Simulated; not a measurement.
The system is TiCo2.

```
Co Ti
1.0
     0.00000    3.35200    3.35200
     3.35200    0.00000    3.35200
     3.35200    3.35200    0.00000
Co Ti
4 2
Direct
  0.12500 0.62500 0.12500
  0.12500 0.12500 0.62500
  0.62500 0.12500 0.12500
  0.12500 0.12500 0.12500
  0.75000 0.75000 0.75000
  0.50000 0.50000 0.50000
```

| Property | Result |
| --- | --- |
| Program | unnamed code |
| Task | single point |
| Functional | PBE |
| Potentials or basis | built-in PAW |
| Cutoff | 420 eV (not typed: the program's choice for these potentials) |
| k mesh | 7 × 7 × 7 |
| Occupations | fermi-dirac, width 0.05 eV |
| Spin | collinear spin, ferromagnetic start |
| Starting moments | [2.0, 2.0, 2.0, 2.0, 1.0, 1.0] μB |

On this cell: pressure -3.5 GPa; largest force zero by symmetry; net moment 2.28 μB per cell; site moments Co +0.80; Ti -0.32 μB; band gap on the k mesh none (metal or under the smearing width).

The same run follows on a disturbed copy (atoms moved at random, drawn with an rms of 0.05 Å):

```
CELL_PARAMETERS angstrom
0.00000 3.35200 3.35200
3.35200 0.00000 3.35200
3.35200 3.35200 0.00000
ATOMIC_POSITIONS crystal
Co 0.12179 0.63118 0.12205
Co 0.11912 0.11951 0.63259
Co 0.62593 0.10558 0.14121
Co 0.12692 0.12010 0.12525
Ti 0.75467 0.74409 0.75450
Ti 0.49027 0.49995 0.49330
```

**Question.** What changes?

**Answer.** The energy (extrapolated to zero smearing) moves by +8.9 meV/atom; pressure -3.1 GPa; largest force 0.896 eV/Å; net moment 2.26 μB per cell; site moments Co +0.80, +0.78, +0.79; Ti -0.31, -0.32 μB; band gap on the k mesh none (metal or under the smearing width).

Forces in eV/Å, atoms in the order of the input:
```
Co  -0.538  0.580 -0.419
Co  -0.026 -0.344  0.232
Co   0.317 -0.422  0.105
Co   0.261  0.016  0.191
Ti  -0.068 -0.268 -0.161
Ti   0.055  0.438  0.052
```

Stress tensor (GPa, compression positive):
```
-3.12 -0.32 -0.64
-0.32 -3.08 -0.19
-0.64 -0.19 -3.19
```

Caveats: the starting moments weren't kept.

Cost: of two timed runs behind this (PBE single point; inputs of 6 atoms), the shorter took 12 s of wall time and the longer 3.3 min, on 2 threads of Arm Neoverse V2. Launch command: `dft run input.yaml --threads 2 --pin off --max-ram 5120MiB --backend cpu --events-out ev --progress --plain --runs-dir out`. The hosts were shared, and the program was a development build.
